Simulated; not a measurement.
# GdAg (Pm-3m): reference runs

Aim: a first look at GdAg with PBEsol, on the cell as given and on a disturbed one.

All numbers are computed with an electronic-structure code; they aren't measurements. Logs are shortened: lines on timing, memory, paths and dates and some standing lists are left out, and cuts for length are marked.

### Step 1. The crystal as given

It takes space group Pm-3m (No. 221, cubic). Conventional cell: a = 3.653 Å, b = 3.653 Å, c = 3.653 Å, α = 90.00°, β = 90.00°, γ = 90.00°. Around Gd (site symmetry m-3m) lie 8 Ag at 3.16 Å. Around Ag (site symmetry m-3m) lie 8 Gd at 3.16 Å.

### Step 2. Single point, PBEsol, collinear spin, ferromagnetic start

File input.yaml:

```yaml
crystal:
  lattice:
    - [3.653, 0.0, 0.0]
    - [0.0, 3.653, 0.0]
    - [0.0, 0.0, 3.653]
  atoms:
    - { symbol: Gd, position: [0.5, 0.5, 0.5], spin: 7.0 }
    - { symbol: Ag, position: [0.0, 0.0, 0.0] }
hamiltonian:
  xc: pbesol
  pseudopotentials: { kind: paw }
magnetization:
  spin_polarized: true
kpoints:
  mp_grid: { grid: [7, 7, 7] }
scf:
  occupations: { method: fermi_dirac, width: 0.05 }
output:
  forces: true
  stress: true
  eigenvalues: true
```

Potentials or basis: built-in PAW.

Started as:

```bash
> dft run input.yaml --threads 2 --pin off --max-ram 5632MiB --backend cpu --events-out ev --progress --plain --runs-dir out
```

Log:

```text
Warning: RAYON_NUM_THREADS=2 ignored (pool sized by the plan → 2); use --threads N
Engine: dft, aarch64-unknown-linux-gnu
Pseudopotentials: kind: paw
Pseudopotential: Gd, paw, valence charge 18, recommended cutoff 420 eV (normal), Gd.paw
Pseudopotential: Ag, paw, valence charge 19, recommended cutoff 420 eV (normal), Ag.paw
Functional definition: PBEsol
  exchange = pbesol_x
  correlation = pbesol_c
Crystal: 2 atoms, lattice volume = 48.747 Å³
Basis set: ecut = 420 eV, 949 PW (Γ), exchange–correlation on 50×50×50 points (8 copies of the dense FFT grid, shifted against one another)
Bands: 27, of which v1, the nominal top of the filled ones, is band 19 counted from 1 (18 counted from 0)
Symmetry: 48 space group operations
Space group: Pm-3m (ITA 221), of the structure as read, at distance tolerance 3.7e-5 Å
Magnetic group: BNS 221.92 (UNI 1594), of the structure as read, at distance tolerance 3.7e-5 Å
k-points: 20 of 343
Non-local potential: Gd, projectors of the file, l = 0: 3, l = 1: 2, l = 2: 2, l = 3: 3
Non-local potential: Ag, projectors of the file, l = 0: 3, l = 1: 2, l = 2: 2, l = 3: 1
PAW form: soft (Blöchl's): semilocal exchange-correlation on the pseudo side does not see the compensation charge
PAW frozen core: Gd, regenerated for the run's functional, and the local potential with it (the file was generated under x = pbe(κ = 0.804, μ = 0.2195149727645171), c = pbe(β = 0.06672455060314922))
PAW frozen core: Ag, regenerated for the run's functional, and the local potential with it (the file was generated under x = pbe(κ = 0.804, μ = 0.2195149727645171), c = pbe(β = 0.06672455060314922))
PAW one-centre angular grid: Gd, 590 points (default); XC on 64 Gauss nodes
PAW one-centre angular grid: Ag, 590 points (default); XC on 64 Gauss nodes
Initial density: superposition of atomic densities (chi_scale 0.1, normalization cell)
Starting moments: Σ|m| = 7 μB on 1 of 2 sites
Initial wavefunctions: pseudopotential atomic-orbital guess
Functional: x = pbesol(κ = 0.804, μ = 0.12345679012345678), c = pbesol(β = 0.046)
SCF iter   1: F=—  HF=-16751.502117 eV  |F-HF|=—  |Δ(HF+E_count)|=         —  Δρ=4.62e-2 (↑4.20e-2 ↓4.62e-2)  dr2=4.13e0  dr2_m=8.31e-2  M=7.070 μB ∫|m|=7.075 μB  β_m=0.30  ethr=3.10e-3  ⟨swp⟩=5.0  Hψ=3860  notcnv=0
Mixer restart at iter 1: flushing history
preconditioner: auto → Kerker (q_TF=auto, 2.606 Å⁻¹)  [metal: Δε(μ)=0.012 eV  Ē_g=9.567 eV  σ=0.050 eV  W_gap=0.06  n_scr=18 (ndim 8)  ℏωp=27.6 eV  f_vac=0.000  D(μ)=4.53/eV (n_scr^D=56)]
spin=Collinear: Kerker preconditioning applied to the charge; magnetization (m = ρ↑ − ρ↓) channel mixes plain (no charge-response kernel on spin).
SCF iter   2: F=—  HF=-16750.853174 eV  |F-HF|=—  |Δ(HF+E_count)|=   6.49e-1  Δρ=2.49e-2 (↑1.74e-2 ↓2.49e-2)  dr2=7.64e-1  dr2_m=6.01e-2  M=7.093 μB ∫|m|=7.096 μB  β_m=0.42  ethr=3.10e-3  ⟨swp⟩=2.1  Hψ=2116  notcnv=0  defer=1
SCF iter   3: F=—  HF=-16750.764435 eV  |F-HF|=—  |Δ(HF+E_count)|=   8.87e-2  Δρ=1.41e-2 (↑7.31e-3 ↓1.41e-2)  dr2=1.19e-1  dr2_m=2.88e-2  M=7.137 μB ∫|m|=7.138 μB  β_m=0.63  ethr=2.06e-3  ⟨swp⟩=2.0  Hψ=1841  notcnv=0  defer=2
SCF iter   4: F=—  HF=-16750.811112 eV  |F-HF|=—  |Δ(HF+E_count)|=   4.67e-2  Δρ=5.46e-3 (↑3.47e-3 ↓5.46e-3)  dr2=5.71e-2  dr2_m=8.88e-4  M=7.240 μB ∫|m|=7.241 μB  β_m=0.60  ethr=3.22e-4  ⟨swp⟩=3.2  Hψ=2358  notcnv=0  defer=3
SCF iter   5: F=—  HF=-16750.808309 eV  |F-HF|=—  |Δ(HF+E_count)|=   2.80e-3  Δρ=2.53e-3 (↑1.92e-3 ↓2.53e-3)  dr2=1.53e-2  dr2_m=2.98e-4  M=7.261 μB ∫|m|=7.262 μB  β_m=0.80  ethr=1.54e-4  ⟨swp⟩=2.5  Hψ=2015  notcnv=0  defer=2
SCF iter   6: F=—  HF=-16750.805542 eV  |F-HF|=—  |Δ(HF+E_count)|=   2.77e-3  Δρ=8.55e-4 (↑8.36e-4 ↓8.55e-4)  dr2=1.21e-3  dr2_m=2.18e-5  M=7.293 μB ∫|m|=7.294 μB  β_m=0.90  ethr=4.13e-5  ⟨swp⟩=2.5  Hψ=2156  notcnv=0  defer=2
SCF iter   7: F=—  HF=-16750.805547 eV  |F-HF|=—  |Δ(HF+E_count)|=   5.48e-6  Δρ=3.03e-4 (↑2.96e-4 ↓3.03e-4)  dr2=1.51e-4  dr2_m=6.21e-6  M=7.295 μB ∫|m|=7.297 μB  β_m=0.95  ethr=3.27e-6  ⟨swp⟩=2.3  Hψ=1530  notcnv=0  defer=1
SCF iter   8: F=—  HF=-16750.805554 eV  |F-HF|=—  |Δ(HF+E_count)|=   6.15e-6  Δρ=5.55e-5 (↑3.65e-5 ↓5.55e-5)  dr2=1.83e-6  dr2_m=3.26e-7  M=7.295 μB ∫|m|=7.296 μB  β_m=0.97  ethr=4.09e-7  ⟨swp⟩=2.0  Hψ=1491  notcnv=0  defer=1
SCF iter   9: F=—  HF=-16750.805556 eV  |F-HF|=—  |Δ(HF+E_count)|=   2.77e-6  Δρ=8.96e-6 (↑7.31e-6 ↓8.96e-6)  dr2=7.59e-8  dr2_m=1.02e-8  M=7.295 μB ∫|m|=7.296 μB  β_m=0.99  ethr=4.95e-9  ⟨swp⟩=2.2  Hψ=1806  notcnv=0  defer=1
SCF iter  10: F=-16750.805556 eV  HF=-16750.805556 eV  |F-HF|=1.60e-8  |Δ(HF+E_count)|=   1.08e-7  Δρ=8.88e-6 (↑2.67e-6 ↓8.88e-6)  dr2=2.63e-8  dr2_m=1.15e-8  M=7.295 μB ∫|m|=7.296 μB  ethr=2.05e-10  ⟨swp⟩=3.2  Hψ=4198  notcnv=0
SCF 1 converged in 10 iterations: F = -16750.805556 eV  dr2 = 2.63e-8
SCF converged after 10 iterations
Magnetization: 7.2948 μB (22.1474 up, 14.8526 down)
Absolute magnetization: 7.2974 μB (∫|ρ↑−ρ↓|, with the PAW one-centre terms)
Spin contamination: 0.0160 ħ² per cell (⟨S²⟩ above its minimum at these occupations)
Per-site moments (μB) at R_I (Å): [(7.03401783581157, 1.3049812050101288), (0.044121871442396765, 1.3049812050101288)]
Free energy (F): -16750.805556 eV
Harris-Foulkes:  -16750.805556 eV  (|F-HF|=1.60e-8)
Internal energy: -16750.783219 eV  (E = F + TS)
E sigma→0 (E₀):  -16750.794388 eV
Entropy (-TS):   -0.022337 eV (-11.169 meV/atom)
Fermi energy:    14.502025 eV
--- Per-component energies (eV) ---
  E_band       = -289.879707
  E_kinetic    = 927.992423
  E_local      = -4504.819789  (includes V_loc(G=0)·N_el)
  E_nonlocal   = 376.108732
  E_hartree    = 1957.193666
  E_xc         = -414.567730
  E_vxc        = -485.795333  (∫ρ·V_xc dr)
  E_paw        = -10181.962782  (= ΣΔE_a)
  E_vpaw       = -517.743806  (= ΣTr[D̂ρ^β])
  E_aug_tail   = 0.000283  (compensation charges beyond the density's cutoff)
  E_ewald      = -4911.711932
  E_core_change = 0.983910  (= ΣΔE_core)
  E_smearing   = -0.022337  (= −TS)
  E_closure    = 0.000000  (closes the sum)
  Σ components = -16750.805556   (vs F -16750.805556, Δ=0.00e0)
--- Forces (eV/Å), atoms counted from 1 ---
  atom   1  Gd     0.00000000     0.00000000     0.00000000
  atom   2  Ag    -0.00000000     0.00000000     0.00000000
  max |Σ_I F_I| component: 6.44e-30 eV/Å
--- Stress (GPa, compression-positive) ---
       -2.111804       0.000000      -0.000000
        0.000000      -2.111804       0.000000
        0.000000       0.000000      -2.111804
  P = ⅓ Tr σ = -2.1118 GPa (-21.118 kbar)
--- Band table (eV; the first three rows and the last of 40) ---
  k-point 0 ↑: bands = ["-77.8827", "-41.3577", "-41.3577", "-41.3577", "-30.8002", "-8.0854", "-8.0854", "-8.0854", "8.1037", "9.0429", "9.0429", "9.8157", "9.8157", "9.8157", "9.8163", "9.8163", "9.8163", "9.8224", "9.8224", "9.8224", "9.8451", "14.7068", "14.7068", "18.7204", "18.7204", "18.7204", "20.3914"]
  k-point 1 ↑: bands = ["-77.8827", "-41.3585", "-41.3577", "-41.3577", "-30.7967", "-8.1552", "-8.0805", "-8.0805", "8.4262", "9.0681", "9.1642", "9.6850", "9.6850", "9.6911", "9.8041", "9.8252", "9.8252", "9.8477", "9.9415", "9.9415", "9.9970", "14.6354", "14.7341", "17.6993", "17.6993", "18.6694", "19.4453"]
  k-point 2 ↑: bands = ["-77.8826", "-41.3603", "-41.3576", "-41.3576", "-30.7888", "-8.3080", "-8.0695", "-8.0695", "9.1196", "9.2205", "9.5254", "9.5688", "9.5688", "9.5896", "9.8018", "9.8464", "9.8464", "9.9308", "10.0343", "10.0343", "10.1456", "14.1878", "14.4643", "16.5389", "16.5389", "18.5545", "18.8467"]
  k-point 19 ↓: bands = ["-77.8668", "-41.3461", "-41.3461", "-41.3461", "-27.6613", "-6.0962", "-6.0957", "-6.0957", "9.5202", "9.5921", "9.5921", "10.2116", "10.2116", "12.8924", "13.5244", "13.5244", "14.6651", "14.9175", "14.9175", "14.9191", "15.0064", "15.0285", "15.0285", "17.7816", "20.0494", "20.0494", "20.4582"]
```

Wall time 4.1 s (2 threads of Arm Neoverse V1, shared host); peak memory 0.37 GiB.

What came out:

* Free energy: -16750.8056 eV
* Pressure: -2.1 GPa
* Band gap on the k mesh: none (metal or under the smearing width)
* Net moment: 7.29 μB per cell
* Absolute moment: 7.30 μB per cell
* Site moments: Gd +7.03; Ag +0.04 μB

Levels at points of the mesh, in eV from the Fermi level:
Spin up:
| k point | band 19 | band 20 | band 21 | band 22 | band 23 | band 24 | band 25 | band 26 |
| --- | --- | --- | --- | --- | --- | --- | --- | --- |
| (0.00, 0.00, 0.00) | -4.68 | -4.68 | -4.66 | 0.20 | 0.20 | 4.22 | 4.22 | 4.22 |
Spin down:
| k point | band 11 | band 12 | band 13 | band 14 | band 15 | band 16 | band 17 | band 18 |
| --- | --- | --- | --- | --- | --- | --- | --- | --- |
| (0.00, 0.00, 0.00) | -5.37 | -4.65 | -4.65 | -4.65 | 0.39 | 0.39 | 0.39 | 0.41 |

Caveat: spin-orbit coupling is left out, which moves the levels of the heavy elements; without U or exact exchange the f levels are misplaced, which can shift volumes; the PAW data sets come from PBE, with cores solved anew for the run's functional, which leaves a small shift of forces and pressure. The state reached can hang on the start; a lower one may exist.

### Step 3. Single point, PBEsol, collinear spin, ferromagnetic start (atoms moved at random, drawn with an rms of 0.05 Å)

Edit input.yaml of step 2 so:

```diff
@@ -6,4 +6,4 @@
   atoms:
-    - { symbol: Gd, position: [0.5, 0.5, 0.5], spin: 7.0 }
-    - { symbol: Ag, position: [0.0, 0.0, 0.0] }
+    - { symbol: Gd, position: [0.489557, 0.49612, 0.502867], spin: 7.0 }
+    - { symbol: Ag, position: [0.017006, -0.00361, -0.005824] }
 hamiltonian:
```

Potentials or basis: built-in PAW.

Started as:

```bash
> dft run input.yaml --threads 2 --pin off --max-ram 5632MiB --backend cpu --events-out ev --progress --plain --runs-dir out
```

Log:

```text
Warning: RAYON_NUM_THREADS=2 ignored (pool sized by the plan → 2); use --threads N
Engine: dft, aarch64-unknown-linux-gnu
Pseudopotentials: kind: paw
Pseudopotential: Gd, paw, valence charge 18, recommended cutoff 420 eV (normal), Gd.paw
Pseudopotential: Ag, paw, valence charge 19, recommended cutoff 420 eV (normal), Ag.paw
Functional definition: PBEsol
  exchange = pbesol_x
  correlation = pbesol_c
Crystal: 2 atoms, lattice volume = 48.747 Å³
Basis set: ecut = 420 eV, 949 PW (Γ), exchange–correlation on 50×50×50 points (8 copies of the dense FFT grid, shifted against one another)
Bands: 27, of which v1, the nominal top of the filled ones, is band 19 counted from 1 (18 counted from 0)
Symmetry: 1 space group operations
Space group: P1 (ITA 1), of the structure as read, at distance tolerance 3.7e-5 Å
Magnetic group: BNS 1.1 (UNI 1), of the structure as read, at distance tolerance 3.7e-5 Å
k-points: 172 of 343 (time reversal used)
Non-local potential: Gd, projectors of the file, l = 0: 3, l = 1: 2, l = 2: 2, l = 3: 3
Non-local potential: Ag, projectors of the file, l = 0: 3, l = 1: 2, l = 2: 2, l = 3: 1
PAW form: soft (Blöchl's): semilocal exchange-correlation on the pseudo side does not see the compensation charge
PAW frozen core: Gd, regenerated for the run's functional, and the local potential with it (the file was generated under x = pbe(κ = 0.804, μ = 0.2195149727645171), c = pbe(β = 0.06672455060314922))
[... 34 lines left out ...]
--- Per-component energies (eV) ---
  E_band       = -290.049410
  E_kinetic    = 928.084729
  E_local      = -4509.341290  (includes V_loc(G=0)·N_el)
  E_nonlocal   = 376.076615
  E_hartree    = 1959.351669
  E_xc         = -414.602640
  E_vxc        = -485.842018  (∫ρ·V_xc dr)
  E_paw        = -10181.949276  (= ΣΔE_a)
  E_vpaw       = -517.730498  (= ΣTr[D̂ρ^β])
  E_aug_tail   = 0.000284  (compensation charges beyond the density's cutoff)
  E_ewald      = -4909.374475
  E_core_change = 0.983910  (= ΣΔE_core)
  E_smearing   = -0.022136  (= −TS)
  E_closure    = 0.000000  (closes the sum)
  Σ components = -16750.792610   (vs F -16750.792610, Δ=0.00e0)
--- Forces (eV/Å), atoms counted from 1 ---
  atom   1  Gd     0.23492931     0.00236893    -0.07606030
  atom   2  Ag    -0.23493050    -0.00236891     0.07606064
  max |Σ_I F_I| component: 1.19e-6 eV/Å
--- Stress (GPa, compression-positive) ---
       -2.018586       0.002989      -0.095987
        0.002989      -1.906720      -0.000966
       -0.095987      -0.000966      -1.918293
  P = ⅓ Tr σ = -1.9479 GPa (-19.479 kbar)
--- Band table (eV; the first three rows and the last of 344) ---
  k-point 0 ↑: bands = ["-77.8936", "-41.3698", "-41.3698", "-41.3665", "-30.7972", "-8.0839", "-8.0835", "-8.0829", "8.1062", "9.0240", "9.0398", "9.7550", "9.7630", "9.7645", "9.8182", "9.8190", "9.8194", "9.8211", "9.8707", "9.8725", "9.8958", "14.6758", "14.7141", "18.7038", "18.7051", "18.7239", "20.4011"]
  k-point 1 ↑: bands = ["-77.8936", "-41.3705", "-41.3697", "-41.3665", "-30.7937", "-8.1533", "-8.0786", "-8.0783", "8.4287", "9.0590", "9.1504", "9.6421", "9.6733", "9.7094", "9.8077", "9.8274", "9.8289", "9.8467", "9.9287", "9.9539", "10.0128", "14.6177", "14.7324", "17.7020", "17.7180", "18.6627", "19.4484"]
  k-point 2 ↑: bands = ["-77.8935", "-41.3722", "-41.3696", "-41.3665", "-30.7858", "-8.3062", "-8.0676", "-8.0671", "9.1095", "9.2195", "9.5133", "9.5437", "9.5635", "9.6007", "9.8051", "9.8486", "9.8491", "9.9249", "10.0269", "10.0401", "10.1441", "14.1855", "14.4625", "16.5433", "16.5704", "18.5598", "18.8466"]
  k-point 171 ↓: bands = ["-77.8780", "-41.3565", "-41.3555", "-41.3545", "-27.6928", "-6.1805", "-5.8216", "-5.8204", "9.4561", "9.4840", "9.7018", "9.7125", "9.8032", "11.7016", "13.2928", "14.8628", "14.9096", "14.9269", "14.9543", "14.9978", "15.0136", "15.0569", "15.8320", "16.2345", "17.5182", "18.9791", "21.1379"]
```

Wall time 36 s (2 threads of Arm Neoverse V1, shared host); peak memory 0.68 GiB.

Results:

```
Free energy            : -16750.7926 eV
Pressure               : -1.9 GPa
Largest force          : 0.247 eV/Å
Band gap on the k mesh : none (metal or under the smearing width)
Net moment             : 7.29 μB per cell
Absolute moment        : 7.29 μB per cell
Site moments           : Gd +7.02; Ag +0.04 μB
```

Forces in eV/Å, atoms in the order of the input:
```
Gd   0.235  0.002 -0.076
Ag  -0.235 -0.002  0.076
```

Stress tensor (GPa, compression positive):
```
-2.02  0.00 -0.10
 0.00 -1.91  0.00
-0.10  0.00 -1.92
```

Levels at points of the mesh, in eV from the Fermi level:
Spin up:
| k point | band 19 | band 20 | band 21 | band 22 | band 23 | band 24 | band 25 | band 26 |
| --- | --- | --- | --- | --- | --- | --- | --- | --- |
| (0.00, 0.00, 0.00) | -4.63 | -4.63 | -4.61 | 0.17 | 0.21 | 4.20 | 4.20 | 4.22 |
Spin down:
```csv
k point,band 12,band 13,band 14,band 15,band 16,band 17,band 18,band 19
"(0.00, 0.00, 0.00)",-4.67,-4.66,-4.66,0.40,0.40,0.40,0.41,0.41
```

Caveat: spin-orbit coupling is left out, which moves the levels of the heavy elements; without U or exact exchange the f levels are misplaced, which can shift volumes; the PAW data sets come from PBE, with cores solved anew for the run's functional, which leaves a small shift of forces and pressure.
